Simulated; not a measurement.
# CuPt (R-3m): equation of state

How stiff is CuPt in PBEsol, and what volume does it want? The cell is scaled to several volumes.

Program: an electronic-structure code. These are calculated values, not measurements. Logs are shortened: lines on timing, memory, paths and dates and some standing lists are left out, and cuts for length are marked.

### Step 1. Starting point

It takes space group R-3m (No. 166, trigonal). Conventional cell: a = 2.725 Å, b = 2.725 Å, c = 12.733 Å, α = 90.00°, β = 90.00°, γ = 120.00°. Around Pt (site symmetry -3m) lie 6 Cu at 2.64 Å and 6 Pt at 2.72 Å. Cu (site symmetry -3m) has 6 Pt at 2.64 Å and 6 Cu at 2.72 Å as nearest neighbours.

The cell comes from a database or a generator and needn't be the stable form of this composition.

### Step 2. Single point, PBEsol, 12.82 Å³/atom (volume scaled by 0.94)

File input.yaml:

```yaml
crystal:
  lattice:
    - [1.3344871883, 0.7704665374, 4.1578091473]
    - [-1.3344871883, 0.7704665374, 4.1578091473]
    - [0.0, -1.5409330749, 4.1578091473]
  atoms:
    - { symbol: Pt, position: [0.5, 0.5, 0.5] }
    - { symbol: Cu, position: [0.0, 0.0, 0.0] }
hamiltonian:
  xc: pbesol
  pseudopotentials: { kind: paw }
kpoints:
  mp_grid: { grid: [11, 11, 11] }
scf:
  occupations: { method: fermi_dirac, width: 0.05 }
output:
  forces: true
  stress: true
  eigenvalues: true
```

Potentials or basis: built-in PAW.

Started as:

```
> dft run input.yaml --threads 2 --pin off --max-ram 5632MiB --backend cpu --events-out ev --progress --plain --runs-dir out
```

What it wrote:

```text
Warning: RAYON_NUM_THREADS=2 ignored (pool sized by the plan → 2); use --threads N
basis.fft_grid_basis auto: the FFT boxes are laid along the combinations [[1, 0, -1], [0, 1, -1], [0, 0, 1]] of the cell's own vectors, 2.669, 2.669 and 4.434 Å long. The dense box has 18×18×30 points. Along the cell's own vectors, as sized, it would have 30×30×30, 2.78 times as many. Of the 12 symmetry operations that the crystal satisfies within crystal.symmetry.tolerance (time reversal apart; of a slab, those that keep its plane) the dense box along the cell's own vectors carries 12, and the one as laid loses 8 of those. basis.fft_grid_basis: typed keeps the cell's own vectors: state it where this run's energies or levels are differenced outside the engine with another run's, or held beside a run that keeps those vectors.
Engine: dft, aarch64-unknown-linux-gnu
Pseudopotentials: kind: paw
Pseudopotential: Pt, paw, valence charge 18, recommended cutoff 420 eV (normal), Pt.paw
Pseudopotential: Cu, paw, valence charge 19, recommended cutoff 420 eV (normal), Cu.paw
Functional definition: PBEsol
  exchange = pbesol_x
  correlation = pbesol_c
Crystal: 2 atoms, lattice volume = 25.650 Å³
Basis set: ecut = 420 eV, 523 PW (Γ), FFT grids on a1−a3, a2−a3, a3, exchange–correlation on 36×36×60 points (8 copies of the dense FFT grid, shifted against one another)
Bands: 23, of which v1, the nominal top of the filled ones, is band 19 counted from 1 (18 counted from 0)
Symmetry: 12 space group operations
Space group: R-3m (ITA 166), of the structure as read, at distance tolerance 2.9e-5 Å
k-points: 146 of 1331
Non-local potential: Pt, projectors of the file, l = 0: 3, l = 1: 2, l = 2: 2, l = 3: 1
Non-local potential: Cu, projectors of the file, l = 0: 3, l = 1: 2, l = 2: 3, l = 3: 1
PAW form: soft (Blöchl's): semilocal exchange-correlation on the pseudo side does not see the compensation charge
PAW frozen core: Pt, regenerated for the run's functional, and the local potential with it (the file was generated under x = pbe(κ = 0.804, μ = 0.2195149727645171), c = pbe(β = 0.06672455060314922))
PAW frozen core: Cu, regenerated for the run's functional, and the local potential with it (the file was generated under x = pbe(κ = 0.804, μ = 0.2195149727645171), c = pbe(β = 0.06672455060314922))
PAW one-centre angular grid: Pt, 590 points (default); XC on 64 Gauss nodes
PAW one-centre angular grid: Cu, 590 points (default); XC on 64 Gauss nodes
Initial density: superposition of atomic densities (neutral atoms: chi_scale 0, normalization atom), corrected by the library's trained network
Initial wavefunctions: pseudopotential atomic-orbital guess
Functional: x = pbesol(κ = 0.804, μ = 0.12345679012345678), c = pbesol(β = 0.046)
SCF iter   1: F=—  HF=-18972.871731 eV  |F-HF|=—  |Δ(HF+E_count)|=         —  Δρ=1.52e-2  dr2=3.25e-2  ethr=1.77e-3  ⟨swp⟩=5.7  Hψ=13190  notcnv=0
preconditioner: auto → Kerker (q_TF=auto, 2.900 Å⁻¹)  [metal: Δε(μ)=0.033 eV  Ē_g=11.248 eV  σ=0.050 eV  W_gap=0.16  n_scr=14 (ndim 8)  ℏωp=33.6 eV  f_vac=0.000  D(μ)=1.09/eV (n_scr^D=8)]
SCF iter   2: F=—  HF=-18972.865469 eV  |F-HF|=—  |Δ(HF+E_count)|=   6.26e-3  Δρ=3.46e-3  dr2=2.96e-3  ethr=8.79e-5  ⟨swp⟩=2.1  Hψ=6288  notcnv=0  defer=27
SCF iter   3: F=—  HF=-18972.864869 eV  |F-HF|=—  |Δ(HF+E_count)|=   6.00e-4  Δρ=2.13e-3  dr2=1.08e-3  ethr=8.01e-6  ⟨swp⟩=1.5  Hψ=3454  notcnv=0  defer=27
SCF iter   4: F=—  HF=-18972.864561 eV  |F-HF|=—  |Δ(HF+E_count)|=   3.08e-4  Δρ=4.00e-4  dr2=6.56e-5  ethr=2.93e-6  ⟨swp⟩=2.6  Hψ=5017  notcnv=0  defer=27
SCF iter   5: F=—  HF=-18972.864554 eV  |F-HF|=—  |Δ(HF+E_count)|=   6.93e-6  Δρ=3.00e-4  dr2=3.07e-5  ethr=1.77e-7  ⟨swp⟩=2.5  Hψ=4814  notcnv=0  defer=27
SCF iter   6: F=—  HF=-18972.864550 eV  |F-HF|=—  |Δ(HF+E_count)|=   4.58e-6  Δρ=3.92e-5  dr2=1.01e-6  ethr=8.29e-8  ⟨swp⟩=1.0  Hψ=3331  notcnv=0  defer=27
SCF iter   7: F=-18972.864549 eV  HF=-18972.864549 eV  |F-HF|=2.48e-8  |Δ(HF+E_count)|=   2.23e-7  Δρ=1.00e-5  dr2=3.90e-8  ethr=2.70e-10  ⟨swp⟩=3.5  Hψ=14441  notcnv=0
SCF 1 converged in 7 iterations: F = -18972.864549 eV  dr2 = 3.90e-8
SCF converged after 7 iterations
Free energy (F): -18972.864549 eV
Harris-Foulkes:  -18972.864549 eV  (|F-HF|=2.48e-8)
Internal energy: -18972.855168 eV  (E = F + TS)
E sigma→0 (E₀):  -18972.859859 eV
Entropy (-TS):   -0.009381 eV (-4.691 meV/atom)
Fermi energy:    21.350552 eV
--- Per-component energies (eV) ---
  E_band       = -430.993041
  E_kinetic    = 941.721337
  E_local      = -5464.573282  (includes V_loc(G=0)·N_el)
  E_nonlocal   = 596.767987
  E_hartree    = 2329.625488
  E_xc         = -350.906548
  E_vxc        = -419.840121  (∫ρ·V_xc dr)
  E_paw        = -10944.771753  (= ΣΔE_a)
  E_vpaw       = -744.318741  (= ΣTr[D̂ρ^β])
  E_aug_tail   = 0.000416  (compensation charges beyond the density's cutoff)
  E_ewald      = -6081.211996
  E_core_change = 0.493183  (= ΣΔE_core)
  E_smearing   = -0.009381  (= −TS)
  E_closure    = -0.000000  (closes the sum)
  Σ components = -18972.864549   (vs F -18972.864549, Δ=0.00e0)
--- Forces (eV/Å), atoms counted from 1 ---
  atom   1  Pt    -0.00000000     0.00000000    -0.00000000
  atom   2  Cu     0.00000000     0.00000000    -0.00000000
  max |Σ_I F_I| component: 1.35e-28 eV/Å
--- Stress (GPa, compression-positive) ---
       11.515129       0.000000       0.000000
        0.000000      11.515129       0.000000
        0.000000       0.000000      10.933450
  P = ⅓ Tr σ = 11.3212 GPa (113.212 kbar)
--- Band table (eV; the first three rows and the last of 146) ---
  k-point 0: bands = ["-90.5444", "-77.1017", "-48.1236", "-48.0299", "-48.0299", "-31.1994", "-31.0912", "-31.0912", "11.1391", "14.6983", "17.4582", "17.4582", "18.4028", "18.4028", "18.6173", "19.5738", "19.5738", "21.1278", "21.1335", "21.1335", "27.7873", "36.7423", "40.1029"]
  k-point 1: bands = ["-90.5440", "-77.0987", "-48.1230", "-48.0338", "-48.0309", "-31.1937", "-31.1360", "-31.1020", "11.4560", "14.9225", "17.2849", "17.6796", "18.2386", "18.4663", "18.6717", "19.4503", "19.6123", "19.7416", "21.0369", "22.8087", "27.8602", "37.1603", "38.7561"]
  k-point 2: bands = ["-90.5429", "-77.0904", "-48.1216", "-48.0445", "-48.0336", "-31.2551", "-31.1785", "-31.1309", "12.3385", "15.4821", "16.9455", "17.6610", "18.2280", "18.6778", "18.7520", "18.8303", "19.3634", "19.7745", "20.7784", "24.4358", "28.2455", "35.0651", "38.4233"]
  k-point 145: bands = ["-90.5439", "-77.0987", "-48.1223", "-48.0339", "-48.0309", "-31.1974", "-31.1360", "-31.1021", "12.8660", "14.7158", "17.2367", "17.4445", "18.0107", "18.3646", "18.8190", "18.9058", "19.2586", "19.3895", "20.3917", "20.6270", "34.5931", "37.3159", "37.7645"]
```

It took 2.5 s on 2 threads of Arm Neoverse V2, shared host; peak memory 0.36 GiB.

Results:

```yaml
Free_energy: -18972.8645 eV
Pressure: 11.3 GPa
Band_gap_on_the_k_mesh: none (metal or under the smearing width)
```

Caveat: the PAW data sets come from PBE, with cores solved anew for the run's functional, which leaves a small shift of forces and pressure.

### Step 3. Single point, PBEsol, 13.10 Å³/atom (volume scaled by 0.96)

Changes to input.yaml since step 2:

```diff
@@ -2,5 +2,5 @@
   lattice:
-    - [1.3344871883, 0.7704665374, 4.1578091473]
-    - [-1.3344871883, 0.7704665374, 4.1578091473]
-    - [0.0, -1.5409330749, 4.1578091473]
+    - [1.3438852951, 0.7758925369, 4.1870904581]
+    - [-1.3438852951, 0.7758925369, 4.1870904581]
+    - [0.0, -1.5517850738, 4.1870904581]
   atoms:
```

Potentials or basis: built-in PAW.

Started as:

```
> dft run input.yaml --threads 2 --pin off --max-ram 5632MiB --backend cpu --events-out ev --progress --plain --runs-dir out
```

Run time: 2.5 s. Hardware: 2 threads of Arm Neoverse V2, shared host; peak memory 0.36 GiB.

Results (log left out):

```
Free energy            : -18972.8932 eV
Pressure               : 5.6 GPa
Band gap on the k mesh : none (metal or under the smearing width)
```

Caveat: the PAW data sets come from PBE, with cores solved anew for the run's functional, which leaves a small shift of forces and pressure.

### Step 4. Single point, PBEsol, 13.37 Å³/atom (volume scaled by 0.98)

Changes to input.yaml since step 3:

```diff
@@ -2,5 +2,5 @@
   lattice:
-    - [1.3438852951, 0.7758925369, 4.1870904581]
-    - [-1.3438852951, 0.7758925369, 4.1870904581]
-    - [0.0, -1.5517850738, 4.1870904581]
+    - [1.3531537624, 0.781243689, 4.2159678566]
+    - [-1.3531537624, 0.781243689, 4.2159678566]
+    - [0.0, -1.562487378, 4.2159678566]
   atoms:
```

Started as:

```
> dft run input.yaml --threads 2 --pin off --max-ram 5632MiB --backend cpu --events-out ev --progress --plain --runs-dir out
```

It took 2.5 s on 2 threads of Arm Neoverse V2, shared host; peak memory 0.36 GiB.

Results (log left out):

| Quantity | Value |
| --- | --- |
| Free energy | -18972.9034 eV |
| Pressure | 0.5 GPa |
| Band gap on the k mesh | none (metal or under the smearing width) |

Caveat: the PAW data sets come from PBE, with cores solved anew for the run's functional, which leaves a small shift of forces and pressure.

### Step 5. Single point, PBEsol, 13.64 Å³/atom

Changes to input.yaml since step 4:

```diff
@@ -2,5 +2,5 @@
   lattice:
-    - [1.3531537624, 0.781243689, 4.2159678566]
-    - [-1.3531537624, 0.781243689, 4.2159678566]
-    - [0.0, -1.562487378, 4.2159678566]
+    - [1.3622969706, 0.7865225227, 4.24445499]
+    - [-1.3622969706, 0.7865225227, 4.24445499]
+    - [0.0, -1.5730450454, 4.24445499]
   atoms:
@@ -19 +19,5 @@
   eigenvalues: true
+  write_density: true
+  write_potential: true
+  elf: true
+  volumetric_format: npy
```

Started as:

```
> dft run input.yaml --threads 2 --pin off --max-ram 5632MiB --backend cpu --events-out ev --progress --plain --runs-dir out
```

Wall time 3.5 s (2 threads of Arm Neoverse V2, shared host); peak memory 0.37 GiB.

Results (log left out):

| Property | Result |
| --- | --- |
| Free energy | -18972.8976 eV |
| Pressure | -3.9 GPa |
| Band gap on the k mesh | none (metal or under the smearing width) |

Caveat: the PAW data sets come from PBE, with cores solved anew for the run's functional, which leaves a small shift of forces and pressure.

### Step 6. Single point, PBEsol, 13.92 Å³/atom (volume scaled by 1.02)

File input.yaml:

```yaml
crystal:
  lattice:
    - [1.3713190678, 0.7917314329, 4.2725647826]
    - [-1.3713190678, 0.7917314329, 4.2725647826]
    - [0.0, -1.5834628659, 4.2725647826]
  atoms:
    - { symbol: Pt, position: [0.5, 0.5, 0.5] }
    - { symbol: Cu, position: [0.0, 0.0, 0.0] }
hamiltonian:
  xc: pbesol
  pseudopotentials: { kind: paw }
kpoints:
  mp_grid: { grid: [11, 11, 11] }
scf:
  occupations: { method: fermi_dirac, width: 0.05 }
output:
  forces: true
  stress: true
  eigenvalues: true
```

Potentials or basis: built-in PAW.

Started as:

```
> dft run input.yaml --threads 2 --pin off --max-ram 5632MiB --backend cpu --events-out ev --progress --plain --runs-dir out
```

Wall time 2.6 s (2 threads of Arm Neoverse V2, shared host); peak memory 0.37 GiB.

It converged, with:

```yaml
Free_energy: -18972.8775 eV
Pressure: -7.8 GPa
Band_gap_on_the_k_mesh: none (metal or under the smearing width)
```

Caveat: the PAW data sets come from PBE, with cores solved anew for the run's functional, which leaves a small shift of forces and pressure.

### Step 7. Single point, PBEsol, 14.19 Å³/atom (volume scaled by 1.04)

Changes to input.yaml since step 6:

```diff
@@ -2,5 +2,5 @@
   lattice:
-    - [1.3713190678, 0.7917314329, 4.2725647826]
-    - [-1.3713190678, 0.7917314329, 4.2725647826]
-    - [0.0, -1.5834628659, 4.2725647826]
+    - [1.3802239866, 0.7968726902, 4.3003094872]
+    - [-1.3802239866, 0.7968726902, 4.3003094872]
+    - [0.0, -1.5937453804, 4.3003094872]
   atoms:
```

Started as:

```
> dft run input.yaml --threads 2 --pin off --max-ram 5632MiB --backend cpu --events-out ev --progress --plain --runs-dir out
```

It took 2.6 s on 2 threads of Arm Neoverse V2, shared host; peak memory 0.37 GiB.

The run converged. Its results:

```yaml
Free_energy: -18972.8449 eV
Pressure: -11.3 GPa
Band_gap_on_the_k_mesh: none (metal or under the smearing width)
```

Caveat: the PAW data sets come from PBE, with cores solved anew for the run's functional, which leaves a small shift of forces and pressure.

### Step 8. Single point, PBEsol, 14.46 Å³/atom (volume scaled by 1.06)

Changes to input.yaml since step 7:

```diff
@@ -2,5 +2,5 @@
   lattice:
-    - [1.3802239866, 0.7968726902, 4.3003094872]
-    - [-1.3802239866, 0.7968726902, 4.3003094872]
-    - [0.0, -1.5937453804, 4.3003094872]
+    - [1.3890154592, 0.8019484493, 4.327700732]
+    - [-1.3890154592, 0.8019484493, 4.327700732]
+    - [0.0, -1.6038968985, 4.327700732]
   atoms:
@@ -19 +19,5 @@
   eigenvalues: true
+  write_density: true
+  write_potential: true
+  elf: true
+  volumetric_format: npy
```

Potentials or basis: built-in PAW.

Started as:

```
> dft run input.yaml --threads 2 --pin off --max-ram 5632MiB --backend cpu --events-out ev --progress --plain --runs-dir out
```

What it wrote:

```text
Warning: RAYON_NUM_THREADS=2 ignored (pool sized by the plan → 2); use --threads N
basis.fft_grid_basis auto: the FFT boxes are laid along the combinations [[1, -1, 0], [0, 1, 0], [0, -1, 1]] of the cell's own vectors, 2.778, 4.615 and 2.778 Å long. The dense box has 20×32×20 points. Along the cell's own vectors, as sized, it would have 32×32×32, 2.56 times as many. Of the 12 symmetry operations that the crystal satisfies within crystal.symmetry.tolerance (time reversal apart; of a slab, those that keep its plane) the dense box along the cell's own vectors carries 12, and the one as laid loses 8 of those. basis.fft_grid_basis: typed keeps the cell's own vectors: state it where this run's energies or levels are differenced outside the engine with another run's, or held beside a run that keeps those vectors. Those combinations have planes normal to reciprocal vector 3, as the cell's own vectors have. Each planar average written beside output.write_density, output.write_potential has a row for each plane of the box: 20. The volumetric files lie along those combinations, not along the cell's own vectors: a cube or XSF file states them, and fields.json those of NumPy files.
[... 7 set-up lines as earlier in the session ...]
Crystal: 2 atoms, lattice volume = 28.924 Å³
Basis set: ecut = 420 eV, 561 PW (Γ), FFT grids on a1−a2, a2, −a2+a3, exchange–correlation on 40×64×40 points (8 copies of the dense FFT grid, shifted against one another)
Bands: 23, of which v1, the nominal top of the filled ones, is band 19 counted from 1 (18 counted from 0)
[... 1 set-up line as earlier in the session ...]
Space group: R-3m (ITA 166), of the structure as read, at distance tolerance 3.1e-5 Å
k-points: 146 of 1331
[... 10 set-up lines as earlier in the session ...]
SCF iter   1: F=—  HF=-18972.809903 eV  |F-HF|=—  |Δ(HF+E_count)|=         —  Δρ=1.47e-2  dr2=3.75e-2  ethr=1.77e-3  ⟨swp⟩=5.7  Hψ=13195  notcnv=0
preconditioner: auto → Kerker (q_TF=auto, 2.843 Å⁻¹)  [metal: Δε(μ)=0.038 eV  Ē_g=10.120 eV  σ=0.050 eV  W_gap=0.19  n_scr=14 (ndim 8)  ℏωp=31.6 eV  f_vac=0.000  D(μ)=1.16/eV (n_scr^D=8)]
SCF iter   2: F=—  HF=-18972.802587 eV  |F-HF|=—  |Δ(HF+E_count)|=   7.32e-3  Δρ=3.62e-3  dr2=4.88e-3  ethr=1.01e-4  ⟨swp⟩=2.2  Hψ=6454  notcnv=0  defer=27
SCF iter   3: F=—  HF=-18972.801733 eV  |F-HF|=—  |Δ(HF+E_count)|=   8.54e-4  Δρ=2.06e-3  dr2=1.53e-3  ethr=1.32e-5  ⟨swp⟩=1.3  Hψ=3399  notcnv=0  defer=27
SCF iter   4: F=—  HF=-18972.801352 eV  |F-HF|=—  |Δ(HF+E_count)|=   3.81e-4  Δρ=4.77e-4  dr2=1.26e-4  ethr=4.15e-6  ⟨swp⟩=2.3  Hψ=4757  notcnv=0  defer=27
SCF iter   5: F=—  HF=-18972.801329 eV  |F-HF|=—  |Δ(HF+E_count)|=   2.29e-5  Δρ=2.75e-4  dr2=3.75e-5  ethr=3.41e-7  ⟨swp⟩=2.3  Hψ=4858  notcnv=0  defer=27
SCF iter   6: F=—  HF=-18972.801321 eV  |F-HF|=—  |Δ(HF+E_count)|=   8.42e-6  Δρ=3.86e-5  dr2=9.54e-7  ethr=1.01e-7  ⟨swp⟩=1.2  Hψ=3545  notcnv=0  defer=27
SCF iter   7: F=-18972.801321 eV  HF=-18972.801321 eV  |F-HF|=4.16e-8  |Δ(HF+E_count)|=   1.83e-7  Δρ=1.40e-5  dr2=5.69e-8  ethr=2.70e-10  ⟨swp⟩=6.6  Hψ=22737  notcnv=0
SCF 1 converged in 7 iterations: F = -18972.801321 eV  dr2 = 5.69e-8
SCF converged after 7 iterations
Free energy (F): -18972.801321 eV
Harris-Foulkes:  -18972.801321 eV  (|F-HF|=4.16e-8)
Internal energy: -18972.791864 eV  (E = F + TS)
E sigma→0 (E₀):  -18972.796592 eV
Entropy (-TS):   -0.009457 eV (-4.729 meV/atom)
Fermi energy:    18.183783 eV
--- Per-component energies (eV) ---
  E_band       = -531.673942
  E_kinetic    = 935.553263
  E_local      = -5838.493032  (includes V_loc(G=0)·N_el)
  E_nonlocal   = 598.148503
  E_hartree    = 2467.720003
  E_xc         = -347.800349
  E_vxc        = -415.711565  (∫ρ·V_xc dr)
  E_paw        = -10945.930659  (= ΣΔE_a)
  E_vpaw       = -746.616330  (= ΣTr[D̂ρ^β])
  E_aug_tail   = 0.000433  (compensation charges beyond the density's cutoff)
  E_ewald      = -5842.483210
  E_core_change = 0.493183  (= ΣΔE_core)
  E_smearing   = -0.009457  (= −TS)
  E_closure    = -0.000000  (closes the sum)
  Σ components = -18972.801321   (vs F -18972.801321, Δ=0.00e0)
--- Forces (eV/Å), atoms counted from 1 ---
  atom   1  Pt     0.00000000     0.00000000     0.00000000
  atom   2  Cu    -0.00000000    -0.00000000     0.00000000
  max |Σ_I F_I| component: 1.07e-28 eV/Å
--- Stress (GPa, compression-positive) ---
      -14.603209       0.000000       0.000000
        0.000000     -14.603209       0.000000
        0.000000       0.000000     -13.616800
  P = ⅓ Tr σ = -14.2744 GPa (-142.744 kbar)
--- Band table (eV; the first three rows and the last of 146) ---
  k-point 0: bands = ["-93.3628", "-79.9072", "-50.9289", "-50.8635", "-50.8635", "-33.9736", "-33.9590", "-33.9590", "9.1139", "12.5470", "14.9379", "14.9379", "15.7147", "15.7147", "15.8994", "16.6820", "16.6820", "17.9620", "17.9620", "18.3195", "23.7705", "33.6324", "36.2072"]
  k-point 1: bands = ["-93.3626", "-79.9055", "-50.9286", "-50.8659", "-50.8641", "-33.9875", "-33.9700", "-33.9660", "9.3964", "12.7431", "14.7984", "15.1230", "15.5879", "15.7682", "15.9453", "16.5917", "16.7142", "16.8920", "17.8848", "19.6293", "23.8587", "33.7697", "34.6889"]
  k-point 2: bands = ["-93.3621", "-79.9009", "-50.9279", "-50.8723", "-50.8658", "-34.0637", "-33.9848", "-33.9606", "10.1925", "13.2353", "14.5194", "15.1299", "15.5781", "15.9478", "16.0182", "16.0862", "16.5147", "16.8496", "17.6769", "21.0473", "24.2869", "31.0088", "34.6158"]
  k-point 145: bands = ["-93.3626", "-79.9055", "-50.9284", "-50.8659", "-50.8641", "-33.9876", "-33.9717", "-33.9661", "10.7275", "12.3621", "14.7451", "14.9342", "15.3992", "15.7033", "16.0630", "16.1311", "16.4326", "16.5416", "17.3569", "17.5557", "30.7490", "33.0461", "34.1523"]
```

v_z.tsv:

```text
# z_ang	v_es[eV]	v_tot[eV]
# format = dft-planar-average/11
# xc	pbesol
# density_cutoff_ev	1680
# datasets	Pt=:simpson_from_first_knot:soft:shift=-937721	Cu=:simpson_from_first_knot:soft:shift=-1116002
# lattice	1.389015459	0.801948449	4.327700732
# lattice	-1.389015459	0.801948449	4.327700732
# lattice	0.000000000	-1.603896899	4.327700732
# sites	2
# site	78	0.000000000	0.000000000	6.491551098
# site	29	0.000000000	0.000000000	0.000000000
0.000000	1.078653e1	-1.574206e0
0.230768	1.080148e1	-1.553148e0
0.461535	1.076210e1	-1.594525e0
0.692303	1.050919e1	-1.897554e0
0.923071	1.002511e1	-2.504809e0
1.153838	9.405469e0	-3.316737e0
[... 12 lines left out ...]
4.153817	1.076210e1	-1.594525e0
4.384585	1.080148e1	-1.553148e0
```

It took 3.6 s on 2 threads of Arm Neoverse V2, shared host; peak memory 0.37 GiB.

What came out:

```yaml
Free_energy: -18972.8013 eV
Pressure: -14.3 GPa
Band_gap_on_the_k_mesh: none (metal or under the smearing width)
```

Caveat: the PAW data sets come from PBE, with cores solved anew for the run's functional, which leaves a small shift of forces and pressure.

### Step 9. Equation of state, PBEsol

Potentials or basis: built-in PAW.

No new run: the results of the series are fitted here.

What came out:

```
Equilibrium volume                        : 13.40 Å³/atom
Bulk modulus at fixed shape and positions : 229 GPa
Pressure derivative of the bulk modulus   : 5.3
```

Energy against volume, from the lowest point:
| volume (Å³/atom) | energy (meV/atom) |
| --- | --- |
| 12.825 | 19.45 |
| 13.098 | 5.14 |
| 13.371 | 0.00 |
| 13.644 | 2.94 |
| 13.916 | 12.98 |
| 14.189 | 29.27 |
| 14.462 | 51.06 |

Caveat: the cell was scaled at fixed shape and fractional positions, which overstates the stiffness of a crystal with free parameters, most of all of layers and chains. The run has no spin-orbit coupling, so splittings on Pt are missing.
